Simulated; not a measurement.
# SrZrO3: how the free axis answers a strain

SrZrO3, Pm-3m, a = 4.147 Å. The structure is a Materials Project entry; whether it is the stable form wasn't checked. The program: r2SCAN, PAW, 500 eV, Γ-centred 6×6×6 mesh on 5 atoms, Gaussian smearing 0.02 eV; no spin polarisation. Series: biaxial strain in the a-b plane, c and atoms relaxed; x is the strain in per cent. y is the change of c in per cent of 4.147 Å.

| x (%) | y (%) |
| --- | --- |
| -4.5 | ? |
| -3.0 | 1.51 |
| -1.5 | 0.72 |
| 0.0 | 0.00 |
| 1.5 | -0.66 |
| 3.0 | -1.26 |
| 4.5 | -1.80 |

Task: Fit y = c1 x + c2 x² to the other rows, say what c1 measures, and predict the missing y.

Result: Least squares on the rows shown. y = −0.4615 x + 0.01373 x². With no stress along c, c1 = −2C12/C11 = -0.462. At x = -4.5 the fit asked for gives 2.35 %. The run gave 2.37 %, so the fit is 0.02 % too low, a small miss on the scale of the series.

Symmetry holds off the tilts and polar distortions that many cubic perovskites undergo.

Timing: 14 of the runs behind this (inputs of 5 atoms) took 3.3 to 28 s of wall time each (median 19 s), on one thread of Intel Xeon 6975P-C (Granite Rapids). The hosts were shared, and the program was a development build.
